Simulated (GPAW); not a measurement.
The system is SnS2 (Berndtite-2T).

```
Sn S
1.0
     3.63900    0.00000    0.00000
    -1.81950    3.15147    0.00000
     0.00000    0.00000    5.86800
Sn S
1 2
Direct
  0.00000 0.00000 0.00000
  0.66667 0.33333 0.75000
  0.33333 0.66667 0.25000
```

Program: GPAW 26.7.0. Alike in all runs: cell as given; smearing fermi-dirac 0.05 eV.

Problem. Order these runs on this cell by their band gap on the k mesh, lowest first.
A. level r4SCAN; potentials or basis GPAW PAW data sets (gpaw-data 1.2.1), pw; spin SOC, no magnetisation; k mesh 6 × 6 × 3; cutoff (eV) 600; maxiter 150; band path GMKGALHA,LM,KH; band points 100; spin axis theta (degrees) 90; mesh quality not flagged
B. level PBE0-1/3; potentials or basis GPAW PAW data sets (gpaw-data 1.2.1), pw; spin off; k mesh 3 × 3 × 2; cutoff (eV) 450; maxiter 60; mesh quality coarse
C. level BLYP; potentials or basis PAW data sets generated in the run's folder for this functional, pw; spin SOC, no magnetisation; k mesh 6 × 6 × 3; cutoff (eV) 600; eigensolver davidson; maxiter 150; band path GMKGALHA,LM,KH; band points 80; spin axis theta (degrees) 90; mesh quality not flagged

Solution. C (1.41 eV), A (1.70 eV), B (4.13 eV).

Caveats: some runs use coarse meshes; spin-orbit coupling was added after a scalar SCF, so levels and gaps hold it while energy, forces, pressure and moments don't (some runs); this program's spin-orbit splittings come out too wide for heavy elements (some runs); exact exchange converges slowly with the k mesh, and this mesh is small (some runs); spin-orbit coupling is left out, which moves the levels of the heavy elements (some runs); an odd mesh through Γ misses points on the zone boundary, where band edges often lie (some runs).

A k mesh can miss the band edges, odd and even meshes differently.

Wall-clock times with 3 atoms in the input: BLYP band structure, 91 s; r4SCAN band structure, 5.7 min; PBE0-1/3 single point, 22 min. They ran on one thread of Arm Neoverse V1. Each time covers all that its run computed. The hosts were shared with other jobs, which can slow a run.
